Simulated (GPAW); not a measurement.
# MgSe (F-43m) in GPAW: single point with PBE

Aim: the single point of MgSe with PBE.

Everything below comes from runs of GPAW 26.7.0. Logs are shortened: lines on timing, memory, paths and dates and some standing lists are left out, and cuts for length are marked. The log counts tension as positive stress, the text compression.

## Step 1: The structure

It takes space group F-43m (No. 216, cubic). The conventional cell has a = 5.938 Å, b = 5.938 Å, c = 5.938 Å, α = 90.00°, β = 90.00°, γ = 90.00°. Around Se (site symmetry -43m) lie 4 Mg at 2.57 Å. Around Mg (site symmetry -43m) lie 4 Se at 2.57 Å.

The cell comes from a database or a generator and needn't be the stable form of this composition.

## Step 2: Single point, PBE

Contents of MgSe.xyz:

```xyz
2
Lattice="0.0000000000 2.9689276942 2.9689276942 2.9689276942 0.0000000000 2.9689276942 2.9689276942 2.9689276942 0.0000000000" Properties=species:S:1:pos:R:3 pbc="T T T"
Se     4.4533915413      4.4533915413      4.4533915413
Mg     0.0000000000      0.0000000000      0.0000000000
```

Potentials or basis: GPAW PAW data sets (gpaw-data 1.2.1), pw.

Started as:

```sh
OMP_NUM_THREADS=1 gpaw run MgSe.xyz -p 'mode=PW(800),xc=PBE,kpts={size:(8,8,8),gamma:True},occupations={name:fermi-dirac,width:0.05},nbands=16,convergence={density:1e-05,energy:1e-05},maxiter=150,txt=gpaw.txt' --properties efs -w gs.gpw
```

The program printed:

```text
__  _  _
 | _ |_)|_||  |
 |__||  | ||/\| - 26.7.0

Input parameters:
  mode=PW(ecut=800.0),
  convergence={'density': 1e-05, 'energy': 1e-05},
  kpts=MonkhorstPack(size=[8, 8, 8], gamma=True),
  maxiter=150,
  nbands=16,
  occupations=Occupations(name='fermi-dirac', width=0.05),
  xc=XC(name='PBE')

Diagonalizing LCAO Hamiltonian
Converting LCAO to pw mode

                     Se

       Mg

Atoms  # Å, Bohr magnetons
|   | symbol |        x |        y |        z |    initial magnetic moments |
|---|--------|----------|----------|----------|-----------------------------|
| 0 |     Se | 4.453392 | 4.453392 | 4.453392 | ( 0.0000,  0.0000,  0.0000) |
| 1 |     Mg | 0.000000 | 0.000000 | 0.000000 | ( 0.0000,  0.0000,  0.0000) |

Unit cell  # Å
| periodic |        x |        y |        z |  lengths |    angles |
|----------|----------|----------|----------|----------|-----------|
|      yes | 0.000000 | 2.968928 | 2.968928 | 4.198698 | 60.000000 |
|      yes | 2.968928 | 0.000000 | 2.968928 | 4.198698 | 60.000000 |
|      yes | 2.968928 | 2.968928 | 0.000000 | 4.198698 | 60.000000 |

Number of symmetries: 24
Symmetry operations  # r_c * U_cc + t_c -> r_c
|    | kind |            matrix            |
|----|------|------------------------------|
|  0 |  E   |  1, 0, 0,  0, 1, 0,  0, 0, 1 |
|  1 |  σ   |  1, 0, 0,  0, 0, 1,  0, 1, 0 |
|  2 |  σ   |  1, 0,-1,  0, 1,-1,  0, 0,-1 |
|  3 |  C3  |  1, 0,-1,  0, 0,-1,  0, 1,-1 |
|  4 |  C3  |  1,-1, 0,  0,-1, 1,  0,-1, 0 |
|  5 |  σ   |  1,-1, 0,  0,-1, 0,  0,-1, 1 |
|  6 |  σ   |  0, 1, 0,  1, 0, 0,  0, 0, 1 |
|  7 |  C3  |  0, 1, 0,  0, 0, 1,  1, 0, 0 |
|  8 |  C2  |  0, 1,-1,  1, 0,-1,  0, 0,-1 |
|  9 |  S4  |  0, 1,-1,  0, 0,-1,  1, 0,-1 |
| 10 |  C3  |  0, 0, 1,  1, 0, 0,  0, 1, 0 |
| 11 |  σ   |  0, 0, 1,  0, 1, 0,  1, 0, 0 |
| 12 |  S4  |  0, 0,-1,  1, 0,-1,  0, 1,-1 |
| 13 |  C3  |  0, 0,-1,  0, 1,-1,  1, 0,-1 |
| 14 |  S4  |  0,-1, 1,  1,-1, 0,  0,-1, 0 |
| 15 |  C2  |  0,-1, 1,  0,-1, 0,  1,-1, 0 |
| 16 |  C3  |  0,-1, 0,  1,-1, 0,  0,-1, 1 |
| 17 |  S4  |  0,-1, 0,  0,-1, 1,  1,-1, 0 |
| 18 |  S4  | -1, 1, 0, -1, 0, 1, -1, 0, 0 |
| 19 |  C3  | -1, 1, 0, -1, 0, 0, -1, 0, 1 |
| 20 |  C3  | -1, 0, 1, -1, 1, 0, -1, 0, 0 |
| 21 |  S4  | -1, 0, 1, -1, 0, 0, -1, 1, 0 |
| 22 |  σ   | -1, 0, 0, -1, 1, 0, -1, 0, 1 |
| 23 |  C2  | -1, 0, 0, -1, 0, 1, -1, 1, 0 |

BZ-sampling:
  Number of BZ points: 512
  Number of IBZ points: 29

  Monkhorst-Pack size: [8, 8, 8]
  Monkhorst-Pack shift: [0.0625, 0.0625, 0.0625]

K-points  # in reciprocal-cell coordinates
|     |                                coordinates |     weight |
|-----|--------------------------------------------|------------|
|   0 | (  0.00000000,   0.00000000,   0.00000000) | 0.00195312 |
|   1 | (  0.12500000,   0.12500000,   0.00000000) | 0.01171875 |
|   2 | (  0.12500000,   0.12500000,   0.12500000) | 0.01562500 |
|   3 | (  0.25000000,   0.12500000,   0.12500000) | 0.02343750 |
|   4 | (  0.25000000,   0.25000000,   0.00000000) | 0.01171875 |
|   5 | (  0.25000000,   0.25000000,   0.12500000) | 0.04687500 |
|   6 | (  0.25000000,   0.25000000,   0.25000000) | 0.01562500 |
|   7 | (  0.37500000,   0.25000000,  -0.37500000) | 0.04687500 |
|   8 | (  0.37500000,   0.25000000,   0.12500000) | 0.04687500 |
|   9 | (  0.37500000,   0.25000000,   0.25000000) | 0.04687500 |
| ... |                                            |            |
|  28 | (  0.50000000,   0.50000000,   0.50000000) | 0.00781250 |

Plane wave coefficients: 2733
Cutoff: 800.0 eV

Spin-components: 1 (collinear spins)
Bands:           16
Projectors:      10
Spin-degeneracy: 2
Datatype:        complex128

Density:
  Valence electrons: 16.0
  Components: 1
  Grid points: [28 28 28]
  Charge: 0.0  # |e|

Potential:
  Grid points: [28 28 28]

species:
  Se:
    name:    Selenium
    Z:       34.0
    valence: 6
    core:    28
    charge:  0.0  # [|e|]
    compensation charges:
      type: gauss
      rc: 0.27  # [Å]
      lmax: 2
    cutoffs:
      filter: 1.77  # [Å]
      core: 2.67  # [Å]
    projectors
    | kind |    occ | energy [eV] | rcut [Å] |
    |------|--------|-------------|----------|
    |   4s |  2.000 |     -17.277 |    0.847 |
    |   4p |  4.000 |      -6.512 |    1.005 |
    |    s |        |       9.935 |    0.847 |
    |    p |        |      20.699 |    1.005 |
    |    d |        |       0.000 |    0.847 |

    Using partial waves for Se as LCAO basis

  Mg:
    name:    Magnesium
    Z:       12.0
    valence: 10
    core:    2
    charge:  0.0  # [|e|]
    compensation charges:
      type: gauss
      rc: 0.33  # [Å]
      lmax: 2
    cutoffs:
      filter: 1.86  # [Å]
      core: 0.54  # [Å]
    projectors
    | kind |    occ | energy [eV] | rcut [Å] |
    |------|--------|-------------|----------|
    |   2s |  2.000 |     -79.840 |    1.090 |
    |   3s |  2.000 |      -4.705 |    1.090 |
    |   2p |  6.000 |     -46.613 |    1.085 |
    |   3p |  0.000 |      -1.330 |    1.085 |
    |    d |        |       0.000 |    1.037 |

    Using partial waves for Mg as LCAO basis

Reference energy: -71553.177019  # eV

eigensolver:
  PPCG
  Converge bands: occupied
  niter=2

density mixing:
  MSR1-Mixer
  Pratt-step length: 0.05
  Maximum mixing coefficient: 0.75
  Old densities: 10
  SVD Regularization: 0.005
  Good broyden scale: 1.0
  Trust region scale: 1.0
  Backstep threshold: 4.0
  History deletion threshold: 6.0
  Fourier metric: weight=20.0, sigma=0.015

occupation numbers:
  Fermi-Dirac:
    width: 0.0500  # eV

poisson solver:
  ecut: 6400.0  # eV

xc functional:
  name: PBE with 2 nearest neighbor stencil

convergence criteria:
- Maximum integral of absolute [dens]ity change: 1e-05 electrons / valence electron
- Maximum [total energy] change in last 3 cyles: 1e-05 eV / valence electron
- Maximum integral of absolute [eigenst]ate change: 4e-08 eV^2 / valence electron
maximum number of iterations: 150

SCF iterations
|iter     | |      energy | eigst |  dens |
|---------|-|-------------|-------|-------|
|iter:   1| |   -7.871265 | -0.00 |       |
|iter:   2| |   -7.817581 | -1.82 | -1.11 |
|iter:   3| |   -7.611204 | -1.61 | -1.15 |
|iter:   4| |   -7.618035 | -3.26 | -1.77 |
|iter:   5| |   -7.619579 | -3.68 | -2.21 |
|iter:   6| |   -7.619599 | -5.46 | -3.28 |
|iter:   7| |   -7.619603c| -6.43 | -3.69 |
|iter:   8| |   -7.619603c| -7.79c| -4.90 |
|iter:   9| |   -7.619603c| -8.44c| -5.42c|

Converged in 9 steps
Energy contributions relative to reference atoms: (reference = -71553.177019)

Energy contributions:
  Kinetic:          10.321663
  Coulomb:          -9.205008
  Zero:             -0.045432
  External:          0.000000
  Xc:               -8.690827
  Entropy:          -0.000000
  Spinorbit:         0.000000
  ----------------------------
  Free energy:      -7.619603
  Extrapolated:     -7.619603

dipole moment: (-5.355945, -5.355945, -5.355945)  # |e|*Ang

Fermi level: 3.027
Eigenvalues  # (at kpt = [0.000, 0.000, 0.000])
| band index |      eig [eV] | occ [0-2] |
|------------|---------------|-----------|
|          0 |       -72.442 |     2.000 |
|          1 |       -39.221 |     2.000 |
|          2 |       -39.221 |     2.000 |
|          3 |       -39.221 |     2.000 |
|          4 |        -9.569 |     2.000 |
|          5 |         2.036 |     2.000 |
[... 8 lines left out ...]
|         14 |        13.791 |     0.000 |
|         15 |        14.613 |     0.000 |

Gap: 2.677 eV
Transition (v -> c):
  (s=0, k=0, n=7, [0.00, 0.00, 0.00]) -> (s=0, k=0, n=8, [0.00, 0.00, 0.00])
No difference between direct/indirect transitions

Forces  # eV/Ang
|        x |        y |        z |
|----------|----------|----------|
|  0.00000 |  0.00000 | -0.00000 |  # Se   0
| -0.00000 | -0.00000 |  0.00000 |  # Mg   1

Stress tensor  # eV/Ang^3
|         x |         y |         z |
|-----------|-----------|-----------|
| -0.008520 | -0.000000 | -0.000000 |
| -0.000000 | -0.008520 |  0.000000 |
| -0.000000 |  0.000000 | -0.008520 |

# Writing to gs.gpw (mode='')
```

Wall time 22 s (1 thread of Intel Xeon Platinum 8375C at 2.90GHz (Ice Lake), shared host); peak memory 0.19 GiB.

Results:

| Property | Result |
| --- | --- |
| Free energy | -7.6196 eV |
| Pressure | 1.4 GPa |
| Band gap on the k mesh | 2.68 eV, direct |

Levels at points of the mesh, in eV from the valence-band top:
```tsv
k point	band 6	band 7	band 8	band 9	band 10	band 11
(0.00, 0.00, 0.00)	0.00	0.00	0.00	2.68	7.14	7.14
(0.50, 0.50, 0.00)	-2.94	-1.11	-1.11	3.44	4.91	10.77
(0.50, 0.50, 0.50)	-3.21	-0.37	-0.37	4.26	6.95	6.95
```

## Step 3: The reference run

An earlier run on the cell as given: functional PBE; potentials or basis GPAW PAW data sets (gpaw-data 1.2.1); cutoff 800 eV; basis pw; k mesh 8 × 8 × 8; occupations fermi-dirac, width 0.05 eV; no spin polarisation.

* Pressure: 1.4 GPa
* Band gap on the k mesh: 2.68 eV, direct
